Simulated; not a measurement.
# Sr and its substituted relatives

Method: DFT r2SCAN, scalar-relativistic, plane waves, PAW. Settings: 500 eV cutoff, 12×12×6 k-mesh, Gaussian smearing of 0.10 eV, no spin polarisation.

Reference structure (relaxed):

```
Sr
1.0
     4.30626    0.00000    0.00000
    -2.15313    3.72933    0.00000
     0.00000    0.00000    7.11696
Sr
2
Direct
  0.33333 0.66667 0.25000
  0.66667 0.33333 0.75000
```

Each substitution replaces an element on all its sites; cell and atoms are then relaxed within the symmetry of the start. The crystals needn't be the stable forms of their compositions. Mesh and smearing follow each crystal's size and gap, and collinear spin was kept, from parallel moments, in Ni, Fe alone; the others ran without spin polarisation.

Energies of formation count from the elements' standard states in the same functional (gases as molecules, bromine and mercury as crystals, carbon as graphite, phosphorus as black phosphorus), at zero temperature and without zero-point motion.

With moments and this functional the run may sit in a state above the lowest one. Spin-orbit coupling is left out, which matters for the bands and energies of heavy elements.

Q: Rank these by volume per atom, smallest first.
A. Rb (Sr→Rb)
B. Ni (Sr→Ni)
C. Be (Sr→Be)
D. Ca (Sr→Ca)
E. Fe (Sr→Fe)
F. Sr (the start)
G. Ba (Sr→Ba)

A: C (7.91 Å³), B (10.55 Å³), E (12.26 Å³), D (43.35 Å³), F (57.15 Å³), G (66.01 Å³), A (94.98 Å³).

Q: Rank them by formation energy in this structure, most negative first. Some lie within 10 meV/atom of each other, which is a tie at this accuracy.
A. Ni (Sr→Ni)
B. Ca (Sr→Ca)
C. Rb (Sr→Rb)
D. Sr (the start)
E. Fe (Sr→Fe)
F. Be (Sr→Be)
G. Ba (Sr→Ba)

A: C (0.000 eV/atom), F (0.002 eV/atom), D (0.004 eV/atom), B (0.007 eV/atom), G (0.031 eV/atom), A (0.048 eV/atom), E (0.168 eV/atom).

Time and hardware: 14 of the runs behind this took 7.2 s to 3.7 min of wall time each (median 39 s), on one thread of Arm Neoverse V1 (where recorded). Launch command of the longest: `dft run input.yaml --threads 1 --pin off --max-ram 2560MiB --backend cpu --events-out ev --progress --plain --runs-dir out`. Some hosts were shared, and the program was a development build.
